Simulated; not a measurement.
# TaSeS: squeezing one contact, part 2 of 2

Aim: change the length of one contact in TaSeS (Ta1–S3) by moving its two atoms, all else held, and follow energy and force. Methods of the runs shown: PAW. Its runs: shortest bond scaled by 1 (PAW); shortest bond scaled by 0.88 (PAW); shortest bond scaled by 0.76 (PAW); shortest bond scaled by 0.7 (PAW); shortest bond scaled by 0.58 (PAW and PAW (partial_waves polarizable)).

DFT PBEsol; a Materials Project cell. The steps go on from the part before.

## Step 4: Shortest bond scaled by 0.76, PAW

Input file input.yaml:

```yaml
crystal:
  lattice:
    - [3.4333277683, 0.0, 0.0]
    - [-1.7166638842, 2.9733490669, 0.0]
    - [0.0, 0.0, 6.39995]
  atoms:
    - { symbol: Ta, position: [-0.08, -0.04, 0.03878476] }
    - { symbol: Se, position: [0.6666666667, 0.3333333333, 0.743908] }
    - { symbol: S, position: [0.4133333333, 0.7066666667, 0.21730724] }
kpoints:
  mp_grid: { grid: [10, 10, 5] }
scf:
  occupations: { method: fermi_dirac, width: 0.05 }
hamiltonian:
  xc: pbesol
  pseudopotentials: { kind: paw }
output:
  forces: true
  stress: true
  eigenvalues: true
  efg: { contact_densities: true }
  populations: true
```

Launch:

```
dft run input.yaml --threads 1 --pin off --max-ram 3072MiB --backend cpu --events-out ev --progress --plain --runs-dir out
```

Log (excerpt; [...] marks lines left out):

```text
Ta: output.efg is read without spin–orbit coupling, which moves field gradients at and beside such atoms by some per cent and up to a factor of two; PAW files take it under magnetization.noncollinear and magnetization.spin_orbit
[...]
Pseudopotentials: kind: paw
Pseudopotential: Ta, paw, valence charge 13, recommended cutoff 420 eV (normal)
Pseudopotential: Se, paw, valence charge 16, recommended cutoff 420 eV (normal)
Pseudopotential: S, paw, valence charge 6, recommended cutoff 420 eV (normal)
Functional definition: PBEsol
[...]
Crystal: 3 atoms, lattice volume = 65.334 Å³
Basis set: ecut = 420 eV, 1305 PW (Γ), exchange–correlation on 48×48×90 points (8 copies of the dense FFT grid, shifted against one another)
Bands: 22, of which v1, the nominal top of the filled ones, is band 18 counted from 1 (17 counted from 0)
Symmetry: 2 space group operations
[...]
       33.188025      21.915966     -30.850030
       21.915966       7.881647     -17.811273
      -30.850030     -17.811273      19.928955
  P = ⅓ Tr σ = 20.3329 GPa (203.329 kbar)
--- PAW observables at the nuclei: V_zz in 10²¹ V/m², potentials from the cell's mean, atoms counted from 1 ---
  atom   1  Ta V_zz =   -34.479501   η = 0.1005   by run symmetry: allowed
            electrostatic potential = -14488.672347 V   contact ρ = 8144198.688457 e/Å³
  atom   2  Se V_zz =    -4.741084   η = 0.3442   by run symmetry: allowed
            electrostatic potential = -4713.106658 V   contact ρ = 262406.021293 e/Å³
  atom   3  S  V_zz =   -13.991129   η = 0.0209   by run symmetry: allowed
            electrostatic potential = -1636.869046 V   contact ρ = 19701.002606 e/Å³
--- Band table (eV; the first three rows and the last of 141) ---
[... band rows left out ...]
[...]
--- Löwdin populations: 3 sites ---
  site symbol       q [e]
     0     Ta     12.6752
     1     Se     16.1968
     2      S      5.9249
  spilling = 0.005802 (of n_electrons = 35.000000)
```

Run time: 16 s. Hardware: 1 thread of Intel Xeon Platinum 8488C (Sapphire Rapids), shared host; peak memory 0.61 GiB.

Result: pressure 20.33 GPa; no gap; largest force 16.726 eV/Å; Vzz Ta1 -34.5 (η = 0.10), Se2 -4.74 (η = 0.34), S3 -13.99 (η = 0.02) (10²¹ V/m²).

## Step 5: Shortest bond scaled by 0.7, PAW

input.yaml, as its differences from that of step 4:

```diff
@@ -6,5 +6,5 @@
   atoms:
-    - { symbol: Ta, position: [-0.08, -0.04, 0.03878476] }
+    - { symbol: Ta, position: [-0.1, -0.05, 0.0458317] }
     - { symbol: Se, position: [0.6666666667, 0.3333333333, 0.743908] }
-    - { symbol: S, position: [0.4133333333, 0.7066666667, 0.21730724] }
+    - { symbol: S, position: [0.4333333333, 0.7166666667, 0.2102603] }
 kpoints:
```

Launch:

```
dft run input.yaml --threads 1 --pin off --max-ram 3072MiB --backend cpu --events-out ev --progress --plain --runs-dir out
```

Log (excerpt; [...] marks lines left out):

```text
Ta: output.efg is read without spin–orbit coupling, which moves field gradients at and beside such atoms by some per cent and up to a factor of two; PAW files take it under magnetization.noncollinear and magnetization.spin_orbit
[...]
[... 5 set-up lines as earlier in the session ...]
[...]
Crystal: 3 atoms, lattice volume = 65.334 Å³
Basis set: ecut = 420 eV, 1305 PW (Γ), exchange–correlation on 48×48×90 points (8 copies of the dense FFT grid, shifted against one another)
Bands: 22, of which v1, the nominal top of the filled ones, is band 18 counted from 1 (17 counted from 0)
[... 1 set-up line as earlier in the session ...]
[...]
       59.561292      37.582529     -53.080575
       37.582529      16.164726     -30.646084
      -53.080574     -30.646084      38.533364
  P = ⅓ Tr σ = 38.0865 GPa (380.865 kbar)
--- PAW observables at the nuclei: V_zz in 10²¹ V/m², potentials from the cell's mean, atoms counted from 1 ---
  atom   1  Ta V_zz =   -34.975809   η = 0.0977   by run symmetry: allowed
            electrostatic potential = -14489.331415 V   contact ρ = 8144224.048717 e/Å³
  atom   2  Se V_zz =    -7.035545   η = 0.0120   by run symmetry: allowed
            electrostatic potential = -4713.114731 V   contact ρ = 262406.985261 e/Å³
  atom   3  S  V_zz =   -15.546302   η = 0.0103   by run symmetry: allowed
            electrostatic potential = -1636.996787 V   contact ρ = 19702.571861 e/Å³
--- Band table (eV; the first three rows and the last of 141) ---
[... band rows left out ...]
[...]
--- Löwdin populations: 3 sites ---
  site symbol       q [e]
     0     Ta     12.8063
     1     Se     16.2035
     2      S      5.7661
  spilling = 0.006405 (of n_electrons = 35.000000)
```

Run time: 16 s. Hardware: 1 thread of Intel Xeon Platinum 8488C (Sapphire Rapids), shared host; peak memory 0.61 GiB.

This run gives: pressure 38.09 GPa; no gap; largest force 30.819 eV/Å; Vzz Ta1 -35.0 (η = 0.10), Se2 -7.04 (η = 0.01), S3 -15.55 (η = 0.01) (10²¹ V/m²).

## Step 6: Shortest bond scaled by 0.58, PAW

input.yaml, as its differences from that of step 5:

```diff
@@ -6,5 +6,5 @@
   atoms:
-    - { symbol: Ta, position: [-0.1, -0.05, 0.0458317] }
+    - { symbol: Ta, position: [-0.14, -0.07, 0.05992558] }
     - { symbol: Se, position: [0.6666666667, 0.3333333333, 0.743908] }
-    - { symbol: S, position: [0.4333333333, 0.7166666667, 0.2102603] }
+    - { symbol: S, position: [0.4733333333, 0.7366666667, 0.19616642] }
 kpoints:
```

Launch:

```
dft run input.yaml --threads 1 --pin off --max-ram 3072MiB --backend cpu --events-out ev --progress --plain --runs-dir out
```

Log (excerpt; [...] marks lines left out):

```text
Ta: output.efg is read without spin–orbit coupling, which moves field gradients at and beside such atoms by some per cent and up to a factor of two; PAW files take it under magnetization.noncollinear and magnetization.spin_orbit
[...]
[... 5 set-up lines as earlier in the session ...]
[...]
Crystal: 3 atoms, lattice volume = 65.334 Å³
Basis set: ecut = 420 eV, 1305 PW (Γ), exchange–correlation on 48×48×90 points (8 copies of the dense FFT grid, shifted against one another)
Bands: 22, of which v1, the nominal top of the filled ones, is band 18 counted from 1 (17 counted from 0)
[... 1 set-up line as earlier in the session ...]
[...]
      158.490180      96.069336    -138.382057
       96.069336      47.558866     -79.894918
     -138.382063     -79.894921     110.201613
  P = ⅓ Tr σ = 105.4169 GPa (1054.169 kbar)
--- PAW observables at the nuclei: V_zz in 10²¹ V/m², potentials from the cell's mean, atoms counted from 1 ---
  atom   1  Ta V_zz =   +12.229708   η = 0.5257   by run symmetry: allowed
            electrostatic potential = -14491.235169 V   contact ρ = 8144239.939430 e/Å³
  atom   2  Se V_zz =    +3.682390   η = 0.0011   by run symmetry: allowed
            electrostatic potential = -4712.762574 V   contact ρ = 262410.904454 e/Å³
  atom   3  S  V_zz =    -6.298232   η = 0.0473   by run symmetry: allowed
            electrostatic potential = -1636.993631 V   contact ρ = 19711.228238 e/Å³
--- Band table (eV; the first three rows and the last of 141) ---
[... band rows left out ...]
[...]
--- Löwdin populations: 3 sites ---
  site symbol       q [e]
     0     Ta     13.2471
     1     Se     16.1615
     2      S      5.2616
  spilling = 0.009424 (of n_electrons = 35.000000)
```

It took 17 s on 1 thread of Intel Xeon Platinum 8488C (Sapphire Rapids), shared host; peak memory 0.61 GiB.

Read from it: pressure 105.42 GPa; no gap; largest force 94.951 eV/Å; Vzz Ta1 12.23 (η = 0.53), Se2 3.68 (η = 0.00), S3 -6.30 (η = 0.05) (10²¹ V/m²).

## Step 7: Shortest bond scaled by 0.58, PAW (partial_waves polarizable)

input.yaml, as its differences from that of step 6:

```diff
@@ -15,3 +15,3 @@
   xc: pbesol
-  pseudopotentials: { kind: paw }
+  pseudopotentials: { kind: paw, partial_waves: polarizable }
 output:
@@ -20,3 +20 @@
   eigenvalues: true
-  efg: { contact_densities: true }
-  populations: true
```

Launch:

```
dft run input.yaml --threads 1 --pin off --max-ram 3072MiB --backend cpu --events-out ev --progress --plain --runs-dir out
```

Log (excerpt; [...] marks lines left out):

```text
[...]
[... 5 set-up lines as earlier in the session ...]
[...]
Crystal: 3 atoms, lattice volume = 65.334 Å³
Basis set: ecut = 420 eV, 1305 PW (Γ), exchange–correlation on 48×48×90 points (8 copies of the dense FFT grid, shifted against one another)
Bands: 22, of which v1, the nominal top of the filled ones, is band 18 counted from 1 (17 counted from 0)
[... 2 set-up lines as earlier in the session ...]
k-points: 141 of 500 (time reversal used)
[...]
Partial waves of S: polarizable
Partial waves of Se: polarizable
Partial waves of Ta: polarizable
SCF iter   1: F=—  HF=-16095.245106 eV  |F-HF|=—  |Δ(HF+E_count)|=         —  Δρ=4.20e-2  dr2=1.87e0  ethr=1.77e-3  ⟨swp⟩=6.2  Hψ=16314  notcnv=0
[...]
SCF iter   8: F=-16094.972827 eV  HF=-16094.972827 eV  |F-HF|=1.66e-9  |Δ(HF+E_count)|=   1.17e-7  Δρ=5.91e-6  dr2=2.75e-8  ethr=2.86e-10  ⟨swp⟩=5.6  Hψ=12904  notcnv=0
[...]
SCF converged after 8 iterations
Free energy (F): -16094.972827 eV
[...]
E sigma→0 (E₀):  -16094.965463 eV
Entropy (-TS):   -0.014728 eV (-4.909 meV/atom)
Fermi energy:    10.030718 eV
[...]
--- Forces (eV/Å), atoms counted from 1 ---
  atom   1  Ta    65.51602667    37.82569564   -57.33244478
  atom   2  Se    -0.23530716    -0.13585465     1.50520365
  atom   3  S    -65.28077432   -37.68987262    55.82744017
[...]
--- Stress (GPa, compression-positive) ---
      158.438306      96.041286    -138.338670
       96.041286      47.539381     -79.869869
     -138.338678     -79.869873     110.160371
  P = ⅓ Tr σ = 105.3794 GPa (1053.794 kbar)
--- Band table (eV; the first three rows and the last of 141) ---
[... band rows left out ...]
[...]
```

It took 12 s on 1 thread of Intel Xeon Platinum 8488C (Sapphire Rapids), shared host; peak memory 0.63 GiB.

Result: pressure 105.38 GPa; no gap; largest force 94.922 eV/Å.

## Step 8: The series in one table

Force along the bond: half the difference of the two atoms' forces, positive where it pushes them apart.

| method | length (Å) | F from the given length (eV/cell) | force along the bond (eV/Å) | pressure (GPa) | largest force (eV/Å) |
| --- | --- | --- | --- | --- | --- |
| PAW | 1.443 | 23.453 | 94.388 | 105.42 | 94.951 |
| PAW | 1.741 | 6.507 | 30.330 | 38.09 | 30.819 |
| PAW | 1.891 | 3.121 | 16.267 | 20.33 | 16.726 |
| PAW | 2.189 | 0.467 | 3.942 | 1.93 | 4.414 |
| PAW | 2.488 | 0.000 | -0.115 | -4.36 | 0.450 |
| PAW (partial_waves polarizable) | 1.443 | – | 94.359 | 105.38 | 94.922 |

## Step 9: What came out

This closing draws on all 2 parts.

| quantity | value |
| --- | --- |
| force along the bond, positive apart, at 1.443 Å (PAW) | 94.39 eV/Å |
| force along the bond, positive apart, at 1.443 Å (PAW (partial_waves polarizable)) | 94.36 eV/Å |
| length at zero force (straight line) | 2.48 Å |

In words: At 1.44 Å the force along the bond is 94.39 eV/Å by PAW, and the energy stands 23.45 eV over the given length. A straight line between 2.19 and 2.49 Å puts zero force near 2.48 Å, a rough figure over so wide a step. Spin-orbit coupling is left out, though the cell holds Ta; in elements this heavy it can shift bands and gaps by tenths of an eV.
